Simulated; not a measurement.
# TiPd2 (I4/mmm): notebook

Runs on TiPd2. Level: PBEsol. Tasks: band structure.

All numbers are computed with an electronic-structure code; they aren't measurements. Logs are shortened: lines on timing, memory, paths and dates and some standing lists are left out, and cuts for length are marked.

### Step 1. The structure

The structure is tetragonal, space group I4/mmm (No. 139). The conventional cell has a = 3.275 Å, b = 3.275 Å, c = 8.776 Å, α = 90.00°, β = 90.00°, γ = 90.00°. Pd (site symmetry 4mm) has 5 Ti at 2.69 to 3.01 Å and 5 Pd at 2.75 to 2.83 Å as nearest neighbours. Around Ti (site symmetry 4/mmm) lie 10 Pd at 2.69 to 3.01 Å.

The cell comes from a database or a generator and needn't be the stable form of this composition.

### Step 2. Band structure, PBEsol

The input, input.yaml:

```yaml
crystal:
  lattice:
    - [-1.637398, 1.637398, 4.388233]
    - [1.637398, -1.637398, 4.388233]
    - [1.637398, 1.637398, -4.388233]
  atoms:
    - { symbol: Pd, position: [0.343135, 0.343135, 0.0] }
    - { symbol: Pd, position: [0.656865, 0.656865, 0.0] }
    - { symbol: Ti, position: [0.0, 0.0, 0.0] }
kpoints:
  mp_grid: { grid: [11, 11, 11] }
  band_path:
    path:
      - [0.0, 0.0, 0.0]
      - [-0.5, 0.5, 0.0]
      - [-0.5, 0.5, -0.0696144117]
      - [-0.2848072059, 0.2848072059, -0.2848072059]
      - [0.0, 0.0, 0.0]
      - [0.5, 0.5, -0.5]
      - [0.2848072059, 0.7151927941, -0.7151927941]
      - [0.0, 0.5, -0.5]
    npoints: 10
scf:
  occupations: { method: fermi_dirac, width: 0.05 }
hamiltonian:
  xc: pbesol
  pseudopotentials: { kind: all_electron, lapw: { basis_error: 0.002 } }
output:
  forces: true
  stress: true
  eigenvalues: true
```

Potentials or basis: all-electron LAPW, scalar-relativistic.

Run with:

```bash
> dft run input.yaml --threads 2 --pin off --max-ram 8192MiB --backend cpu --events-out ev --progress --plain --runs-dir out
```

Standard output:

```text
Warning: RAYON_NUM_THREADS=2 ignored (pool sized by the plan → 2); use --threads N
LAPW: plane waves up to 8.057 Å⁻¹, error target 2.0e-3 eV per atom; small_component_spin mean_spin; Ti in spheres of 1.317 Å, 12 of its electrons in bands, Dirac shells []; Pd in spheres of 1.377 Å, 28 of its electrons in bands, Dirac shells [] (how accurate: hamiltonian.pseudopotentials.lapw.basis_error, Limitations)
Engine: dft, x86_64-unknown-linux-gnu
Pseudopotentials: kind: all_electron
Pseudopotential: Pd, LAPW, valence charge 28, lapw/all_electron/scalar/gaussian/Pd, Koelling and Harmon's equation, gaussian nucleus
Pseudopotential: Ti, LAPW, valence charge 12, lapw/all_electron/scalar/gaussian/Ti, Koelling and Harmon's equation, gaussian nucleus
Functional definition: PBEsol
  exchange = pbesol_x
  correlation = pbesol_c
Crystal: 3 atoms, lattice volume = 47.061 Å³
Basis set: ecut = 247.30362301644425 eV, 411 PW (Γ), FFT grids on a1+a3, a2+a3, a3, exchange–correlation at level 2
Bands: 41, of which v1, the nominal top of the filled ones, is band 34 counted from 1 (33 counted from 0)
Symmetry: 16 space group operations
Space group: I4/mmm (ITA 139), of the structure as read, at distance tolerance 3.6e-5 Å
k-points: 126 of 1331
Non-local potential: Pd, projectors of the file, none
Non-local potential: Ti, projectors of the file, none
Initial density: superposition of atomic densities (chi_scale 0.1, normalization cell, long waves kept (reshape's long-wave potential 0.00 eV rms))
Initial wavefunctions: plane waves of lowest kinetic energy (no species holds an atomic orbital)
Functional: x = pbesol(κ = 0.804, μ = 0.12345679012345678), c = pbesol(β = 0.046)
iter 1 solved again at ethr=5.59e-2 eV; its pass at ethr=1.00e-1 eV (dr2=3.80e1 eV) is discarded
SCF iter   1: F=—  HF=-297698.006089 eV  |F-HF|=—  |Δ(HF+E_count)|=         —  Δρ=1.83e-1  dr2=3.80e1  ethr=5.59e-2  ⟨swp⟩=2.0  Hψ=32405  notcnv=0
preconditioner: auto → Kerker (q_TF=auto, 2.901 Å⁻¹)  [metal: Δε(μ)=0.004 eV  Ē_g=5.280 eV  σ=0.050 eV  W_gap=0.02  n_scr=24 (ndim 8)  ℏωp=26.5 eV  f_vac=0.000  D(μ)=6.84/eV (n_scr^D=110)]
SCF iter   2: F=—  HF=-297717.984253 eV  |F-HF|=—  |Δ(HF+E_count)|=    2.00e1  Δρ=1.39e-1  dr2=1.93e1  ethr=5.59e-2  ⟨swp⟩=3.0  Hψ=15179  notcnv=0
SCF iter   3: F=—  HF=-297695.637809 eV  |F-HF|=—  |Δ(HF+E_count)|=    2.23e1  Δρ=8.41e-2  dr2=6.83e0  ethr=2.83e-2  ⟨swp⟩=2.1  Hψ=14886  notcnv=0
iter 4 solved again at ethr=3.69e-4 eV; its pass at ethr=1.00e-2 eV (dr2=2.51e-1 eV) is discarded
SCF iter   4: F=—  HF=-297690.645427 eV  |F-HF|=—  |Δ(HF+E_count)|=    4.99e0  Δρ=1.27e-2  dr2=2.51e-1  ethr=3.69e-4  ⟨swp⟩=2.0  Hψ=26292  notcnv=0
SCF iter   5: F=—  HF=-297690.685313 eV  |F-HF|=—  |Δ(HF+E_count)|=         —  Δρ=3.25e-2  dr2=1.34e0  ethr=3.69e-4  ⟨swp⟩=2.0  Hψ=15895  notcnv=0
the basis was enlarged: its passes take 202.7 KiB over the memory plan, 2 of 2 planned eigensolver slots
SCF iter   6: F=—  HF=-297690.434360 eV  |F-HF|=—  |Δ(HF+E_count)|=   2.51e-1  Δρ=5.71e-3  dr2=4.61e-2  ethr=3.69e-4  ⟨swp⟩=2.0  Hψ=14868  notcnv=0
SCF iter   7: F=—  HF=-297690.452106 eV  |F-HF|=—  |Δ(HF+E_count)|=   1.77e-2  Δρ=9.64e-3  dr2=1.12e-1  ethr=6.77e-5  ⟨swp⟩=2.0  Hψ=15289  notcnv=0  recentre
SCF iter   8: F=—  HF=-297690.427646 eV  |F-HF|=—  |Δ(HF+E_count)|=   2.45e-2  Δρ=1.69e-3  dr2=3.43e-3  ethr=6.77e-5  ⟨swp⟩=2.0  Hψ=14098  notcnv=0
SCF iter   9: F=—  HF=-297690.427639 eV  |F-HF|=—  |Δ(HF+E_count)|=   7.29e-6  Δρ=1.59e-3  dr2=2.79e-3  ethr=5.04e-6  ⟨swp⟩=2.0  Hψ=15287  notcnv=0
SCF iter  10: F=—  HF=-297690.427034 eV  |F-HF|=—  |Δ(HF+E_count)|=   6.05e-4  Δρ=4.41e-4  dr2=2.22e-4  ethr=4.10e-6  ⟨swp⟩=2.0  Hψ=15285  notcnv=0
SCF iter  11: F=—  HF=-297690.427003 eV  |F-HF|=—  |Δ(HF+E_count)|=   3.09e-5  Δρ=2.19e-4  dr2=5.32e-5  ethr=3.27e-7  ⟨swp⟩=2.0  Hψ=15287  notcnv=0
SCF iter  12: F=—  HF=-297690.426991 eV  |F-HF|=—  |Δ(HF+E_count)|=   1.23e-5  Δρ=2.55e-5  dr2=4.05e-7  ethr=7.82e-8  ⟨swp⟩=2.0  Hψ=15287  notcnv=0
SCF iter  13: F=-297690.426991 eV  HF=-297690.426991 eV  |F-HF|=7.83e-8  |Δ(HF+E_count)|=   1.63e-9  Δρ=7.21e-6  dr2=2.97e-8  ethr=5.95e-10  ⟨swp⟩=2.0  Hψ=15287  notcnv=0
SCF 1 converged in 13 iterations: F = -297690.426991 eV  dr2 = 2.97e-8
NSCF: frozen V_eff on 71 k-points
SCF converged after 13 iterations
Free energy (F): -297690.426991 eV
Harris-Foulkes:  -297690.426991 eV  (|F-HF|=7.83e-8)
Internal energy: -297690.407202 eV  (E = F + TS)
E sigma→0 (E₀):  -297690.417096 eV
Entropy (-TS):   -0.019788 eV (-6.596 meV/atom)
Fermi energy:    18.614264 eV
--- Per-component energies (eV) ---
  E_band       = -6551.273191
  E_kinetic    = 309855.458659
  E_xc         = -8831.707788
  E_electrostatic = -598714.158074  (all electrons and nuclei)
  E_smearing   = -0.019788  (= −TS)
  E_closure    = 0.000000  (closes the sum)
  E_atoms      = -297672.450639  (free atoms, spherical and without spin; not in F)
  Σ components = -297690.426991   (vs F -297690.426991, Δ=0.00e0)
  Basis errors (estimates in eV, not in F): energy 4.3e-4 per atom: plane waves 3.6e-4 (1.9e-4 summed), levels above the bands 3.4e-65, relativity 7.6e-9, radial functions 7.0e-5, core shells 3.8e-7; eigenvalues (radial functions only) 1.4e-6; not estimated: angular momenta, meshes, grids; target (lapw.basis_error) 2.0e-3; muffin-tin radii Ti 1.317 Å, Pd 1.377 Å
--- Forces (eV/Å), atoms counted from 1 ---
  atom   1  Pd    -0.00000000    -0.00000000     0.07790760
  atom   2  Pd     0.00000000     0.00000000    -0.07790760
  atom   3  Ti     0.00000000     0.00000000     0.00000000
  max |Σ_I F_I| component: 4.73e-30 eV/Å
--- Stress (GPa, compression-positive) ---
       -8.013448       0.000000       0.000000
        0.000000      -8.013448      -0.000000
        0.000000      -0.000000      -8.999001
  P = ⅓ Tr σ = -8.3420 GPa (-83.420 kbar)
--- Band table (eV; the first three rows and the last of 126) ---
  k-point 0: bands = ["-306.1377", "-306.1377", "-306.1355", "-306.1355", "-306.1126", "-306.1126", "-306.1126", "-306.1126", "-306.0987", "-306.0987", "-65.7409", "-65.7073", "-38.4986", "-31.5480", "-31.5096", "-31.5096", "-31.4357", "-31.4357", "-31.3552", "-14.8301", "-14.7732", "-14.7732", "11.5596", "14.4136", "14.6067", "14.8923", "15.1902", "15.5039", "16.0136", "16.0136", "16.2834", "16.2834", "17.1689", "18.1169", "19.5218", "19.5231", "19.5231", "20.7140", "23.4124", "23.8558", "30.5292"]
  k-point 1: bands = ["-306.1377", "-306.1377", "-306.1355", "-306.1355", "-306.1126", "-306.1126", "-306.1126", "-306.1126", "-306.0987", "-306.0987", "-65.7397", "-65.7081", "-38.4972", "-31.5496", "-31.5129", "-31.5073", "-31.4402", "-31.4368", "-31.3548", "-14.8278", "-14.7823", "-14.7813", "11.8360", "14.4869", "14.7143", "14.8945", "15.1309", "15.5062", "15.9747", "15.9827", "16.0168", "16.3941", "16.9565", "18.2624", "19.5113", "19.5533", "19.7403", "20.7662", "23.7212", "24.0171", "29.0488"]
  k-point 2: bands = ["-306.1377", "-306.1377", "-306.1355", "-306.1355", "-306.1126", "-306.1126", "-306.1126", "-306.1126", "-306.0987", "-306.0987", "-65.7365", "-65.7100", "-38.4934", "-31.5528", "-31.5218", "-31.4993", "-31.4538", "-31.4399", "-31.3556", "-14.8225", "-14.8058", "-14.8029", "12.5773", "14.7005", "14.7990", "14.9363", "14.9993", "15.5915", "15.6092", "15.7271", "15.9131", "16.6433", "17.0130", "18.4364", "19.4368", "19.6819", "19.9803", "20.6785", "24.5236", "24.6200", "27.3207"]
  k-point 125: bands = ["-306.1377", "-306.1377", "-306.1355", "-306.1355", "-306.1126", "-306.1126", "-306.1126", "-306.1126", "-306.0987", "-306.0987", "-65.7310", "-65.7170", "-38.4987", "-31.5250", "-31.5189", "-31.4608", "-31.4496", "-31.4258", "-31.4162", "-14.8329", "-14.7817", "-14.7721", "13.5675", "13.6384", "13.7320", "13.9281", "15.2290", "15.4465", "15.7699", "16.0418", "16.6292", "16.9431", "17.0069", "17.8633", "19.2068", "20.3265", "20.4056", "20.5126", "20.7427", "25.3655", "26.4211"]
```

Wall time 2.2 min (2 threads of Intel Xeon at 2.50GHz (Skylake/Cascade Lake), shared host); peak memory 0.75 GiB.

Results:

| Quantity | Value |
| --- | --- |
| Free energy | -297690.4270 eV |
| Pressure | -8.3 GPa |
| Largest force | 0.078 eV/Å |
| Band gap along the path | none (metal or under the smearing width) |

Forces on the atoms (eV/Å):
```
Pd   0.000  0.000  0.078
Pd   0.000  0.000 -0.078
Ti   0.000  0.000  0.000
```

Stress tensor (GPa, compression positive):
```
-8.01  0.00  0.00
 0.00 -8.01  0.00
 0.00  0.00 -9.00
```

Levels at the corners of the path, in eV from the Fermi level:
```
point  band 31  band 32  band 33  band 34  band 35  band 36  band 37  band 38
    Γ    -2.33    -2.33    -1.45    -0.50     0.91     0.91     0.91     2.10
    X    -1.41    -1.19    -0.95    -0.94     0.45     1.54     1.58     2.28
    Y    -1.44    -1.39    -1.00    -0.90     0.73     1.53     1.60     2.48
    S    -1.47    -1.21    -0.79    -0.71     0.07     1.08     1.56     1.69
    Γ    -2.33    -2.33    -1.45    -0.50     0.91     0.91     0.91     2.10
    Z    -2.08    -1.77    -1.77    -0.70     0.53     1.78     1.78     1.94
   S1    -1.47    -1.21    -0.79    -0.71     0.07     1.08     1.56     1.69
    N    -2.02    -1.22    -0.98     0.05     0.72     1.31     1.42     1.83
```

### Step 3. Band structure, PBEsol

Changes to input.yaml since step 2:

```diff
@@ -26,3 +26,6 @@
   xc: pbesol
-  pseudopotentials: { kind: all_electron, lapw: { basis_error: 0.002 } }
+  pseudopotentials:
+    kind: all_electron
+    lapw: { basis_error: 0.002 }
+    relativity: none
 output:
```

Potentials or basis: all-electron LAPW, non-relativistic.

Run with:

```bash
> dft run input.yaml --threads 2 --pin off --max-ram 8192MiB --backend cpu --events-out ev --progress --plain --runs-dir out
```

Standard output:

```text
Warning: RAYON_NUM_THREADS=2 ignored (pool sized by the plan → 2); use --threads N
[... 67 lines left out ...]
  k-point 1: bands = ["-310.5198", "-310.5198", "-310.5183", "-310.5183", "-310.4981", "-310.4981", "-310.4981", "-310.4981", "-310.4857", "-310.4857", "-58.9619", "-58.9146", "-37.4371", "-29.6242", "-29.5776", "-29.5714", "-29.4957", "-29.4918", "-29.4033", "-14.5246", "-14.4913", "-14.4902", "12.4661", "14.4075", "14.7093", "14.8269", "15.0991", "15.4081", "15.8658", "15.8667", "15.9178", "16.2758", "16.8254", "18.3069", "19.5022", "19.5632", "19.7860", "20.7453", "24.0949", "24.2578", "29.6093"]
  k-point 2: bands = ["-310.5198", "-310.5198", "-310.5183", "-310.5183", "-310.4981", "-310.4981", "-310.4981", "-310.4981", "-310.4857", "-310.4857", "-58.9570", "-58.9174", "-37.4330", "-29.6273", "-29.5880", "-29.5629", "-29.5119", "-29.4955", "-29.4036", "-14.5192", "-14.5151", "-14.5124", "13.1621", "14.6340", "14.7644", "14.8765", "14.9901", "15.5140", "15.5306", "15.6483", "15.7980", "16.5122", "16.8790", "18.4961", "19.4816", "19.6416", "20.0196", "20.6542", "24.7272", "24.8312", "28.1278"]
  k-point 125: bands = ["-310.5198", "-310.5198", "-310.5183", "-310.5183", "-310.4981", "-310.4981", "-310.4981", "-310.4981", "-310.4857", "-310.4857", "-58.9490", "-58.9279", "-37.4387", "-29.5920", "-29.5847", "-29.5233", "-29.5091", "-29.4789", "-29.4696", "-14.5297", "-14.4904", "-14.4808", "13.6489", "13.6780", "14.1494", "14.2322", "15.1288", "15.4243", "15.6571", "15.9281", "16.5067", "16.8325", "16.8820", "17.7945", "19.1813", "20.3164", "20.3932", "20.5187", "20.7293", "25.7243", "26.7361"]
```

bands.tsv:

```text
[... 84 lines left out ...]
5.387965	-329.277150	-329.277150	-329.275624	-329.275624	-329.255444	-329.255444	-329.255444	-329.255444	-329.243008	-329.243008	-77.700408	-77.686661	-56.187179	-48.391518	-48.355095	-48.292272	-48.279824	-48.260239	-48.177423	-33.354538	-33.270063	-33.233860	-5.094562	-4.478928	-4.211333	-3.862349	-3.836724	-3.535022	-2.766608	-2.656413	-2.289076	-1.517328	-1.106938	0.173253	0.583059	1.259661	1.456121	1.674241	2.169687	2.653191	8.443239
```

Wall time 2.4 min (2 threads of Intel Xeon at 2.50GHz (Skylake/Cascade Lake), shared host); peak memory 0.75 GiB.

Results:

```
Free energy             : -291805.3056 eV
Pressure                : -2.5 GPa
Largest force           : 0.042 eV/Å
Band gap along the path : none (metal or under the smearing width)
```

Forces in eV/Å, atoms in the order of the input:
```
Pd   0.000  0.000 -0.042
Pd   0.000  0.000  0.042
Ti   0.000  0.000  0.000
```

Stress tensor (GPa, compression positive):
```
-2.70  0.00  0.00
 0.00 -2.70  0.00
 0.00  0.00 -2.15
```

Levels at the corners of the path, in eV from the Fermi level:
```tsv
point	band 31	band 32	band 33	band 34	band 35	band 36	band 37	band 38
Γ	-2.59	-2.59	-1.74	-0.59	0.71	0.82	0.82	1.94
X	-1.71	-1.48	-0.97	-0.96	0.57	1.39	1.41	2.15
Y	-1.68	-1.61	-1.00	-0.99	0.76	1.40	1.41	2.38
S	-1.73	-1.51	-0.75	-0.63	0.20	0.93	1.47	1.54
Γ	-2.59	-2.59	-1.74	-0.59	0.71	0.82	0.82	1.94
Z	-2.34	-2.03	-2.03	-0.92	0.36	1.62	1.62	1.80
S1	-1.73	-1.51	-0.75	-0.63	0.20	0.93	1.47	1.54
N	-2.29	-1.52	-1.11	0.17	0.58	1.26	1.46	1.67
```

Caveat: relativity is left out, which matters for the heavier elements.
